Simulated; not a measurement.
Crystal: CrB2.

```
Cr B
1.0
     2.97000    0.00000    0.00000
    -1.48500    2.57210    0.00000
     0.00000    0.00000    3.07000
Cr B
1 2
Direct
  0.00000 0.00000 0.00000
  0.66667 0.33333 0.50000
  0.33333 0.66667 0.50000
```

Program: an electronic-structure code. Alike in all runs: potentials or basis built-in PAW; spin collinear, ferromagnetic start; cell as given; k mesh 10 × 10 × 9.

Task: Order these runs on this cell by their pressure, lowest first.
A. level BLYP; cutoff (eV) 420; smearing fermi-dirac 0.05 eV; points for each segment of the path 14
B. level PBE; cutoff (eV) 420; smearing gaussian 0.014 eV
C. level r2SCAN; cutoff (eV) 500; smearing fermi-dirac 0.05 eV; points for each segment of the path 14

Result: B (-4.2 GPa), C (1.4 GPa), A (3.9 GPa).

Caveats: a cell with one magnetic atom can't hold antiferromagnetic order, which such compounds often take; the PAW data sets come from PBE, with cores solved anew for the run's functional, which leaves a small shift of forces and pressure (some runs); the magnetic or orbital state may not be the lowest (some runs).

Wall time of the runs with 3 atoms in the input: PBE single point, 2 s; BLYP band structure, 3.4 s; r2SCAN band structure, 6.2 s. They ran on 2 threads of Intel Xeon Platinum 8488C (Sapphire Rapids). The times give a sense of scale, and aren't a controlled comparison. The hosts were shared, and the program was a development build.
